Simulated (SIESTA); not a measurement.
# TaRu under changes of volume

One of the cells (16.122 Å³/atom); the others are scaled copies at fixed shape and fractional positions:

```
Ta Ru
1.0
     1.65412   -2.34161    0.00000
     1.65412    2.34161    0.00000
     0.00000    0.00000    4.16242
Ta Ru
1 1
Direct
  0.50000 0.50000 0.50000
  0.00000 0.00000 0.00000
```

The cell comes from a database or a generator and needn't be the stable form of this composition.

| Item | Value |
| --- | --- |
| Program | SIESTA 5.4.2 |
| Functional | LDA |
| Potentials or basis | PseudoDojo 0.4 standard (LDA files) |
| Basis | DZP (energy shift 0.003 Ry; two zetas on semicore shells) |
| Grid cutoff | 800 Ry |
| Energy shift | 0.003 Ry |
| k mesh | 10 × 10 × 7 |
| Occupations | fermi-dirac, width 0.05 eV |
| Spin | no spin polarisation |

```tsv
volume (Å³/atom)	energy over the lowest point (meV/atom)	pressure (GPa)
15.155	0.08	3.2
15.477	0.00	-2.8
15.800	11.23	-8.1
16.122	?	?
16.445	62.76	-17.0
16.767	101.00	-20.7
17.090	146.37	-24.1
```

Problem. What does the run at 16.122 Å³/atom give?

Solution. Energy over the lowest point 32.50 meV/atom; pressure -12.8 GPa.

Worked out: A Birch-Murnaghan fit of order 3 (a polynomial in V^(-2/3)) to the other rows has its minimum at 15.32 Å³/atom with B0 = V·E''(V) = 282 GPa and B' = 4.5 at fixed shape and positions, which overstates the stiffness. It gives 32.48 meV/atom at 16.122 Å³/atom, against the run's 32.50, and -dE/dV = -12.9 GPa, against -12.8.

Energies are extrapolated to zero smearing.

Caveats: short orbitals over semicore shells can move pressures by several GPa; the basis of atomic orbitals isn't converged, which shifts pressures, moduli and gaps.

Time and hardware: 7 timed runs behind this (LDA single point; inputs of 2 atoms) took 60 to 72 s of wall time each (median 66 s), on one thread of Intel Xeon 6975P-C (Granite Rapids). Launch command of the longest: `siesta TaRu.fdf > TaRu.out 2>&1`. The hosts were shared with other jobs, which can slow a run.
